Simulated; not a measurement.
**MnS: the effect of fixed moment**

Crystal: MnS.

```xyz
2
Lattice="0.0000 2.4735 2.4735 2.4735 0.0000 2.4735 2.4735 2.4735 0.0000" Properties=species:S:1:pos:R:3 pbc="T T T"
Mn    0.0000    0.0000    0.0000
S     3.7102    3.7102    3.7102
```

The cell is a database's computed one.

Alike in all runs:

```yaml
Program: an electronic-structure code
Task: single point
Functional: PBEsol
Potentials_or_basis: built-in PAW
Cutoff: "420 eV (not typed: the program's choice for these potentials)"
k_mesh: 8 × 8 × 8
Occupations: fermi-dirac, width 0.05 eV
```

One run gave: energy over the lowest run 97.5 meV/atom; pressure 7.1 GPa. Which fixed moment did it use?
A. 3
B. 1
C. 6
D. 2
E. 4

D.

| fixed moment | spin | starting moments | energy over the lowest run (meV/atom) | pressure (GPa) |
| --- | --- | --- | --- | --- |
| 0 | collinear spin, program default start | - | 0.0 | -3.2 |
| 1 | collinear spin, ferromagnetic start | [1.0, 0.0] μB | 38.9 | -0.3 |
| 2 | collinear spin, ferromagnetic start | [2.0, 0.0] μB | 97.5 | 7.1 |
| 3 | collinear spin, ferromagnetic start | [3.0, 0.0] μB | 175.7 | 17.8 |
| 4 | collinear spin, ferromagnetic start | [4.0, 0.0] μB | 336.7 | 32.4 |
| 5 | collinear spin, ferromagnetic start | [5.0, 0.0] μB | 804.1 | 53.0 |
| 6 | collinear spin, ferromagnetic start | [6.0, 0.0] μB | 2853.4 | 69.2 |
| 8 | collinear spin, ferromagnetic start | [8.0, 0.0] μB | 7488.9 | 101.4 |

Caveats: the total moment is fixed, so each spin has its own Fermi level; the PAW data sets come from PBE, with cores solved anew for the run's functional, which leaves a small shift of forces and pressure; the thresholds are loose for stress; a cell with one magnetic atom can't hold antiferromagnetic order, which such compounds often take (some runs); the pressure on the cell as given is tens of GPa (some runs).

Timing: 8 timed runs behind this (PBEsol single point; inputs of 2 atoms) took 1.3 to 2.8 s of wall time each (median 2.1 s), on 2 threads of Arm Neoverse V1. Launch command: `dft run input.yaml --threads 2 --pin off --max-ram 5632MiB --backend cpu --events-out ev --progress --plain --runs-dir out`. The hosts were shared, so the times are rough. The program was a development build.
